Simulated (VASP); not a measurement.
# TiS3 (P2_1/m) in VASP: settings compared, part 2 of 2

VASP 6.6.1. Earlier steps stand in the parts before.

**4. Relaxation of cell and atoms, PBEsol, target pressure 2 GPa, at which the enthalpy is minimised**

Input file INCAR:

```
SYSTEM = TiS3
PREC = Accurate
ENCUT = 600
EDIFF = 1E-6
ISMEAR = -1
SIGMA = 0.05
LREAL = .FALSE.
LASPH = .TRUE.
NELM = 80
ALGO = Normal
ISIF = 3
LWAVE = .FALSE.
LCHARG = .FALSE.
GGA = PS
IBRION = 2
NSW = 60
EDIFFG = -0.01
PSTRESS = 20
```

Input file KPOINTS:

```
regular mesh
0
G
  5 6 3
  0 0 0
```

Input file POSCAR:

```
TiS3
1.0
    4.9476000000      0.0000000000      0.0000000000
    0.0000000000      3.3787000000      0.0000000000
   -1.1595383790      0.0000000000      8.6707107643
Ti S
2 6
Direct
    0.7128000000      0.7500000000      0.8490000000
    0.2872000000      0.2500000000      0.1510000000
    0.1117000000      0.7500000000      0.3270000000
    0.8883000000      0.2500000000      0.6730000000
    0.2399000000      0.7500000000      0.9486000000
    0.7601000000      0.2500000000      0.0514000000
    0.5386000000      0.7500000000      0.3236000000
    0.4614000000      0.2500000000      0.6764000000
```

Potentials or basis: VASP PAW PBE potentials, release 64 (Ti_sv, S).

Started as:

```console
$ cat potpaw_PBE.64/Ti_sv/POTCAR potpaw_PBE.64/S/POTCAR > POTCAR
$ mpirun -np 1 vasp_std > vasp.out
```

OUTCAR:

```text
SYSTEM = TiS3
   PREC = Accurate
   ENCUT = 600
   EDIFF = 1E-6
   ISMEAR = -1
   LREAL = .FALSE.
   LASPH = .TRUE.
   NELM = 80
   ISIF = 3
   GGA = PS
   IBRION = 2
   NSW = 60
   EDIFFG = -0.01
   PSTRESS = 20

 ion  position               nearest neighbor table
   1  0.713  0.750  0.849-   6 2.44   6 2.44   8 2.49   8 2.49   4 2.52   4 2.52   5 2.60   5 2.64

   2  0.287  0.250  0.151-   5 2.44   5 2.44   7 2.49   7 2.49   3 2.52   3 2.52   6 2.60   6 2.64

   3  0.112  0.750  0.327-   7 2.12   2 2.52   2 2.52
   4  0.888  0.250  0.673-   8 2.12   1 2.52   1 2.52
   5  0.240  0.750  0.949-   2 2.44   2 2.44   1 2.60   1 2.64
   6  0.760  0.250  0.051-   1 2.44   1 2.44   2 2.60   2 2.64
   7  0.539  0.750  0.324-   3 2.12   2 2.49   2 2.49
   8  0.461  0.250  0.676-   4 2.12   1 2.49   1 2.49

  LATTYP: Found a simple monoclinic cell.
 ALAT       =     4.9476000000
 B/A-ratio  =     0.6828967580
[... 425 lines left out ...]
  ext. energy  EPLUGINS =         0.00000000
  ---------------------------------------------------
  free energy    TOTEN  =       -51.43197522 eV

  energy without entropy =      -51.42682300  energy(sigma->0) =      -51.42939911

 E-fermi :   6.6999     XC(G=0): -10.7492

 val. band max:        6.6442056114   @ k =   0.0000   0.0000   0.0000
 cond. band min:       6.7212957565   @ k =   0.0000   0.0000   0.3333
 fundamental gap:      0.0770901451
 Fermi energy:         6.6998988268

 k-point     1 :       0.0000    0.0000    0.0000
  band No.  band energies     occupation
      1     -50.2379      2.00000
      2     -50.2363      2.00000
      3     -26.7168      2.00000
      4     -26.6978      2.00000
      5     -26.6445      2.00000
      6     -26.6400      2.00000
[... 925 lines left out ...]
     35       9.0151      0.00000
     36       9.2087      0.00000

 [... further k-points ...]

------------------------ aborting loop because EDIFF is reached ----------------------------------------

  FORCE on cell =-STRESS in cart. coord.  units (eV):
  Direction    XX          YY          ZZ          XY          YZ          ZX
  --------------------------------------------------------------------------------------
  -------------------------------------------------------------------------------------
  Total        1.7031181      1.7831104      1.7400323      0.0000000      0.0000000      0.0123239
  in kB       19.8368121     20.7685106     20.2667649      0.0000000      0.0000000      0.1435413
  external PRESSURE =       0.2906958 kB  Pullay stress =      20.0000000 kB
[... 27 lines left out ...]
  energy  without entropy=      -51.4268230028  energy(sigma->0) =      -51.42939911

  enthalpy is  TOTEN    =       -49.7148464296 eV   P V=        1.7171287893

 reached required accuracy - stopping structural energy minimisation
```

It took 27 min on 1 thread of Intel Xeon 6975P-C (Granite Rapids), shared host; peak memory 0.38 GiB.

Results:

* Free energy: -51.4320 eV
* Relaxed volume: 17.19 Å³/atom
* Relaxed cell: a = 4.842 Å, b = 3.345 Å, c = 8.563 Å, α = 90.00°, β = 97.25°, γ = 90.00°
* Space group after relaxing (to 0.05 Å): P2_1/m (No. 11)
* Energy change on relaxing (the enthalpy is what falls): -9.4 meV/atom
* Ionic steps: 33
* Pressure after relaxing: 2.0 GPa
* Largest force after relaxing: 0.009 eV/Å
* Band gap on the k mesh: 0.08 eV, indirect (least direct gap 0.17 eV)

Forces in eV/Å, atoms in the order of the input:
```
Ti  -0.006  0.000 -0.008
Ti   0.006  0.000  0.008
S    0.004  0.000  0.003
S   -0.004  0.000 -0.003
S    0.005  0.000  0.004
S   -0.005  0.000 -0.004
S   -0.002  0.000 -0.003
S    0.002  0.000  0.003
```

Step by step:
```tsv
step	energy change (eV)	largest force (eV/Å)	pressure (GPa)	volume (Å³)
1	0.0000	1.2071	-2.78	144.94
2	0.3843	2.8218	10.92	133.87
3	-0.0922	0.3002	1.85	140.40
4	-0.0912	0.2934	1.92	140.31
5	-0.0900	0.2866	2.02	140.22
6	-0.0939	0.0971	2.00	139.92
7	-0.0931	0.1216	1.99	139.81
8	-0.0942	0.0795	1.79	139.75
9	-0.0941	0.1020	1.51	139.67
10	-0.0928	0.0876	1.59	139.51
11	-0.0882	0.0605	1.83	139.01
12	-0.0756	0.1011	2.32	138.02
13	-0.0829	0.0623	2.07	138.56
14	-0.0819	0.0550	2.08	138.41
15	-0.0780	0.0410	2.15	137.95
16	-0.0667	0.0875	2.30	137.04
17	-0.0725	0.0664	2.25	137.46
18	-0.0752	0.0432	2.04	137.60
19	-0.0762	0.0312	1.93	137.68
20	-0.0753	0.0230	2.01	137.59
21	-0.0747	0.0284	2.08	137.54
22	-0.0749	0.0232	2.06	137.54
23	-0.0750	0.0185	2.02	137.55
24	-0.0753	0.0173	2.00	137.56
25	-0.0760	0.0143	1.96	137.62
26	-0.0756	0.0134	1.99	137.58
27	-0.0748	0.0232	2.06	137.52
28	-0.0750	0.0201	2.05	137.53
29	-0.0750	0.0179	2.05	137.53
30	-0.0750	0.0112	2.06	137.53
31	-0.0749	0.0126	2.04	137.52
32	-0.0749	0.0091	2.05	137.52
33	-0.0754	0.0095	2.03	137.56
```

Final structure:
```yaml
crystal:
  lattice:
    - [4.84174, 0.00000, 0.01551]
    - [0.00000, 3.34453, 0.00000]
    - [-1.10734, 0.00000, 8.49113]
  atoms:
    - { symbol: Ti, position: [0.71532, 0.75000, 0.84320] }
    - { symbol: Ti, position: [0.28468, 0.25000, 0.15680] }
    - { symbol: S, position: [0.11718, 0.75000, 0.33358] }
    - { symbol: S, position: [0.88282, 0.25000, 0.66642] }
    - { symbol: S, position: [0.23773, 0.75000, 0.94764] }
    - { symbol: S, position: [0.76227, 0.25000, 0.05236] }
    - { symbol: S, position: [0.53798, 0.75000, 0.32768] }
    - { symbol: S, position: [0.46202, 0.25000, 0.67232] }
```

Caveat: the cell is relaxed towards a set pressure, so the enthalpy falls and the energy may rise; the PAW data sets were made with another functional, which shifts forces and pressure a little; an odd mesh through Γ misses points on the zone boundary, where band edges often lie; this functional lacks dispersion, which binds the layers, so the pressure and a relaxed spacing across them are unreliable.

**5. Summary**

```tsv
task	level	potentials or basis	U	cell	cutoff (eV)	target pressure	gap on the mesh (eV)	pressure (GPa)	largest force (eV/Å)
single point	LDA+U	VASP PAW LDA potentials, release 64 (Ti_sv, S)	Ti d U = 8 eV	as given	520	-	0.75	0.8	0.85
relaxation of cell and atoms	PBEsol	VASP PAW PBE potentials, release 64 (Ti_sv, S)	-	relaxed	600	-	0.19	0.0	0.01
relaxation of cell and atoms	PBEsol	VASP PAW PBE potentials, release 64 (Ti_sv, S)	-	relaxed to 2 GPa	600	2 GPa	0.08	2.0	0.01
```

Alike in all rows: no spin polarisation; k mesh 5 × 6 × 3; smearing fermi-dirac 0.05 eV.

Caveats: an odd mesh through Γ misses points on the zone boundary, where band edges often lie; the PAW data sets were made with another functional, which shifts forces and pressure a little (some runs); this functional lacks dispersion, which binds the layers, so the pressure and a relaxed spacing across them are unreliable (some runs); the cell is relaxed towards a set pressure, so the enthalpy falls and the energy may rise (some runs).

Absolute energies hang on the potentials; compare differences alone.
